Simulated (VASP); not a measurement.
## EuCo2P2 in VASP: convergence with ENCUT

The system is EuCo2P2.

```
Eu Co P
1.0
    -1.89076    1.89076    5.43496
     1.89076   -1.89076    5.43496
     1.89076    1.89076   -5.43496
Eu Co P
1 2 2
Cartesian
  0.0087 -0.0066 0.0156
  1.8880 -0.0186 2.7281
  0.0015 1.8839 2.7359
  -0.0006 -0.0066 3.8348
  -0.0088 -0.0066 7.0342
```

The cell is a database's computed one.

The cell isn't the ideal one: atoms moved at random, drawn with an rms of 0.02 Å.

```yaml
Program: VASP 6.6.1
Task: single point
Functional: PBEsol
Potentials_or_basis: VASP PAW PBE potentials, release 64 (Eu_2, Co_sv, P), 4f in core
Cutoff: 200 eV
k_mesh: 7 × 7 × 7
Occupations: gaussian, width 0.02 eV
Spin: collinear spin, ferromagnetic start
Starting_moments: "[7.0, 2.0, 2.0, 0.0, 0.0] μB"
```

These are the settings of the first run; the series varies ENCUT, with any setting tied to it.

Hardware: 1 thread of Intel(R) Xeon(R) 6975P-C (Granite Rapids), with other jobs on the host.

Question: The values tried are 200 eV, 250 eV, 300 eV, 350 eV, 400 eV, 450 eV, loosest first. From which on does the largest force stay within 0.005 eV/Å of the tightest run that finished?

Answer: From 400 eV on.

```
 ENCUT  energy less the tightest run, at zero smearing (meV/atom)  largest force (eV/Å)  largest site moment (μB)  SCF cycles  CPU time (s)  peak memory (GiB)
200 eV                                                   54957.01                 3.862                      0.00          27           340               0.32
250 eV                                                    7804.44                 0.290                      0.37          18           230               0.39
300 eV                                                     897.79                 0.237                      0.47          17           360               0.49
350 eV                                                      75.23                 0.236                      0.47          18           540                0.6
400 eV                                                      -0.11                 0.226                      0.46          18           570               0.67
450 eV                                                       0.00                 0.225                      0.46          19           820               0.75
```

Against the tightest run, the energy stays within 1 meV/atom from 400 eV on; the largest site moment stays within 0.02 μB from 300 eV on. The tightest run that finished is the yardstick and may itself not be fully converged.

Caveat, for the tightest run too: the PAW data sets were made with another functional, which shifts forces and pressure a little. The state reached can hang on the start; a lower one may exist.
